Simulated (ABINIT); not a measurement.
Crystal: PbO (Litharge).

```xyz
4
Lattice="3.9900 0.0000 0.0000 0.0000 3.9900 0.0000 0.0000 0.0000 5.0100" Properties=species:S:1:pos:R:3 pbc="T T T"
Pb    1.9950    0.0000    3.8076
Pb    0.0000    1.9950    1.2024
O     1.9950    1.9950    0.0000
O     0.0000    0.0000    0.0000
```

Base run:

| Quantity | Value |
| --- | --- |
| Program | ABINIT 10.8.3 (patched build) |
| Functional | LDA |
| Potentials or basis | PseudoDojo NC SR LDA v0.4 stringent |
| Cutoff | 1143 eV |
| k mesh | 5 × 5 × 4 |
| Occupations | fermi-dirac, width 0.05 eV |
| Spin | no spin polarisation |

Its results: band gap on the k mesh 1.61 eV, indirect (least direct gap 2.35 eV); pressure -4.0 GPa; largest force 0.656 eV/Å.

**Question.** The run is repeated on the same cell with these changes: potentials or basis from PseudoDojo NC SR LDA v0.4 stringent to JTH PAW LDA v2.0 sp; cutoff from 1143 eV to 517 eV; valence electrons from 56 to 20. What comes out?

**Answer.** Band gap on the k mesh 1.56 eV, indirect (least direct gap 2.23 eV); pressure -1.6 GPa; largest force 0.255 eV/Å.

Caveats: spin-orbit coupling is left out, which as a rule narrows the gap of such compounds by several tenths of an eV; an odd mesh through Γ misses points on the zone boundary, where band edges often lie; this set keeps more shells in the core, which shifts pressures and gaps (some runs).

Not every run made on this cell is shown here.

Timing: of two timed runs behind this (LDA single point; inputs of 4 atoms), the shorter needed 9.7 s of wall time and the longer 48 s, on 4 MPI ranks of Arm Neoverse V2 or Intel Xeon Platinum 8488C (Sapphire Rapids). Launch command: `mpirun --bind-to none -np 4 abinit run.abi > log 2>&1`. The hosts were shared with other jobs.
